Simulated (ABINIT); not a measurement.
Crystal: AlAs.

```
As Al
1.0
     0.00000    2.83040    2.83040
     2.83040    0.00000    2.83040
     2.83040    2.83040    0.00000
As Al
1 1
Direct
  0.75000 0.75000 0.75000
  0.00000 0.00000 0.00000
```

Base run:

| Quantity | Value |
| --- | --- |
| Program | ABINIT 10.8.3 (patched build) |
| Functional | BLYP |
| Potentials or basis | JTH PAW PBE v2.0 |
| Cutoff | 490 eV |
| k mesh | 8 × 8 × 8 |
| Occupations | fermi-dirac, width 0.05 eV |
| Spin | no spin polarisation |

Its results: band gap on the k mesh 1.71 eV, indirect (least direct gap 2.07 eV); pressure 4.8 GPa.

Task: The run is repeated on the same cell with these changes: functional from BLYP to r2SCAN. What comes out?

Result: Band gap on the k mesh 1.80 eV, indirect (least direct gap 2.67 eV); pressure 0.5 GPa.

Caveats: the PAW data sets were made with another functional, which shifts forces and pressure a little.

Wall-clock times with 2 atoms in the input: BLYP band structure, 49 s; r2SCAN band structure, 2.8 min. They ran on one thread of Arm Neoverse V1. The times give a sense of scale, and aren't a controlled comparison. The hosts were shared with other jobs, which can slow a run.
